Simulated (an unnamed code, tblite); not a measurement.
Tl$_{2}$TeCl$_{6}$: GFN2-xTB, run from Python

These are simulated results from tblite 0.8.0, not measurements. The cell began as a measured structure and was relaxed with r2SCAN+rVV10 in plane waves (unnamed code). All runs are without spin polarisation.

It is cubic, Fm-3m (No. 225); a = 10.003 Å in the conventional setting, 27.80 Å³ an atom. Tl has 12 Cl at 3.54 Å; Te has 6 Cl at 2.54 Å; Cl has 1 Te at 2.54 Å and 4 Tl at 3.54 Å.

tblite solves periodic systems at the zone centre alone, so the script builds a cluster of 1×1×1 conventional cells (36 atoms), which folds in a coarse mesh of k points.

Input script:

```python
import json
from ase import Atoms
from ase.build import make_supercell
from ase.units import Bohr, GPa, Hartree
from tblite.interface import Calculator

atoms = Atoms(['Tl', 'Tl', 'Te', 'Cl', 'Cl', 'Cl', 'Cl', 'Cl', 'Cl'],
              cell=[[0.0, 5.00153211, 5.00153211], [5.00153211, 0.0, 5.00153211], [5.00153211, 5.00153211, 0.0]],
              scaled_positions=[[0.25, 0.25, 0.25], [0.75, 0.75, 0.75], [0.0, 0.0, 0.0], [0.746297744, 0.253702256, 0.253702256], [0.253702256, 0.746297744, 0.253702256], [0.253702256, 0.746297744, 0.746297744], [0.746297744, 0.253702256, 0.746297744], [0.253702256, 0.253702256, 0.746297744], [0.746297744, 0.746297744, 0.253702256]],
              pbc=True)
cluster = make_supercell(atoms, [[-1, 1, 1], [1, -1, 1], [1, 1, -1]])
calc = Calculator('GFN2-xTB', cluster.numbers, cluster.positions / Bohr, lattice=cluster.cell[:] / Bohr, periodic=cluster.pbc)
calc.set('temperature', 0.02 / Hartree)
calc.set('max-iter', 150)
res = calc.singlepoint()
levels = res.get('orbital-energies') * Hartree
nv = round(res.get('orbital-occupations').sum() / 2)
cells = len(cluster) // len(atoms)
out = {'energy_per_cell': res.get('energy') * Hartree / cells, 'homo': levels[nv - 1], 'lumo': levels[nv],
       'stress': (-res.get('virial') * Hartree / cluster.get_volume() / GPa).tolist(), 'charges': res.get('charges')[:len(atoms)].tolist(), 'electrons': 2 * nv / cells}
json.dump(out, open('results.json', 'w'))
for key, value in out.items():
    print(key, value)
```

Command: `python run.py`.

The log:

```
------------------------------------------------------------
  cycle        total energy    energy error   density error
------------------------------------------------------------
      1     -131.7961714935  -1.3187056E+02   3.0925618E-01
      2     -112.6866839687   1.9109488E+01   4.3488414E-01
      3     -130.0041595512  -1.7317476E+01   2.1316436E-01
      4     -135.1161838278  -5.1120243E+00   8.4460690E-02
      5     -135.9112864071  -7.9510258E-01   3.7375156E-02
      6     -135.9544322690  -4.3145862E-02   3.2840850E-02
      7     -136.0468083936  -9.2376125E-02   2.9673072E-03
      8     -136.0469025737  -9.4180105E-05   1.6971660E-03
      9     -136.0471028447  -2.0027103E-04   7.3040277E-04
     10     -136.0471629084  -6.0063638E-05   4.2636926E-04
     11     -136.0471658386  -2.9301805E-06   2.3684733E-04
     12     -136.0471659050  -6.6458767E-08   7.9493554E-05
     13     -136.0471659594  -5.4403017E-08   9.2173738E-06
------------------------------------------------------------

energy_per_cell -925.5079876107429
homo -11.43606681117147
lumo -7.782376344647856
stress [[-5.0689504837212676, 1.7660090464129677e-07, 1.7660089964429258e-07], [1.7660090466627593e-07, -5.0689504837212835, 1.7660091105628553e-07], [1.7660089950768864e-07, 1.766009112077554e-07, -5.068950483721304]]
charges [0.13236066085116127, 0.1323699222453566, 0.3461313709165452, -0.10181130435390126, -0.1018113043540853, -0.1018120112742644, -0.10181201127445408, -0.10181130435384289, -0.10181201127420142]
electrons 54.0
```

The cycle table is in hartree for the whole cluster, and the lines after it are in eV (the energy for one cell). The printed stress is in GPa and positive in compression, and the pressure is its mean diagonal.

GFN2-xTB gives a gap of 3.65 eV. On the same cell, plane-wave PBE (unnamed code, 4×4×4 k points and the special points) gives a gap of 2.40 eV and r2SCAN a gap of 2.61 eV; on shared hosts these took about 6.7 and 18 core-seconds on the 9-atom cell. Spin-orbit coupling, left out in all these runs, can cut or reorder the gap by tenths of an eV, up to about 1 eV with Pb or Bi. xTB was fitted to molecules, so gaps, charges and pressures of solids can be far off, and the gap also depends on the size of the cluster.

The same script was run on cells scaled at fixed shape and fractional coordinates:

| volume (Å³/atom) | energy (meV/atom) | pressure (GPa, positive in compression) | gap (eV) |
| --- | --- | --- | --- |
| 24.47 | -48.7 | 2.71 | 4.22 |
| 26.14 | -41.1 | -2.61 | 3.94 |
| 27.80 | 0.0 | -5.07 | 3.65 |
| 29.47 | 69.6 | -8.13 | 3.38 |
| 31.14 | 163.1 | -9.37 | 3.12 |

A Birch-Murnaghan fit puts the minimum at 24.94 Å³/atom, 10.3 % below the given cell, with a bulk modulus of 53.1 GPa at fixed shape.

xTB was fitted mostly to molecules, and a small cluster samples few k points, so gaps, pressures and kinks along a curve can be far from a solid's.

Spin-orbit coupling is left out; in compounds of Pb, Bi, Tl or Hg it can lower a gap by up to about 1 eV, split its edges or invert the bands.
